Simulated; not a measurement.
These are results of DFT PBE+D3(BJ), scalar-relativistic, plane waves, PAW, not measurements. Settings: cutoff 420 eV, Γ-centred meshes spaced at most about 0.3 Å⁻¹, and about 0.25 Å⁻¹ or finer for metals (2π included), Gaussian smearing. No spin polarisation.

All energies are static (0 K, no zero-point motion).

Two relaxed structures of ZrSe2:

A. Space group P-3m1 (No. 164), trigonal, a = 3.736 Å, c = 6.036 Å. Zr has 6 Se at 2.68 Å; Se has 3 Zr at 2.68 Å.

B. Space group P-3m1 (No. 164), trigonal, a = 3.744 Å, c = 12.844 Å. Zr has 6 Se at 2.68–2.69 Å; around Se on its first site lie 3 Zr at 2.69 Å; Se on its second site has 3 Zr at 2.68 Å.

Question: Which form is favoured at zero pressure, and by what margin per atom?

Answer: A is lower, by 27 meV/atom. A has the cadmium iodide type, space group P-3m1 (No. 164), 24.3 Å³/atom and no gap on its mesh; B has space group P-3m1 (No. 164), 26.0 Å³/atom and a gap of 0.08 eV. Origin: A, reached from a cell as deposited in COD, among other starts; B, invented.

For metals, differences of a few meV/atom aren't resolved. Kohn–Sham gaps at this level usually fall short of measured ones. The zero gap of P-3m1 at 24.3 Å³/atom may come from the functional, which often closes small gaps. Cells relaxed within their symmetry can be saddle points.
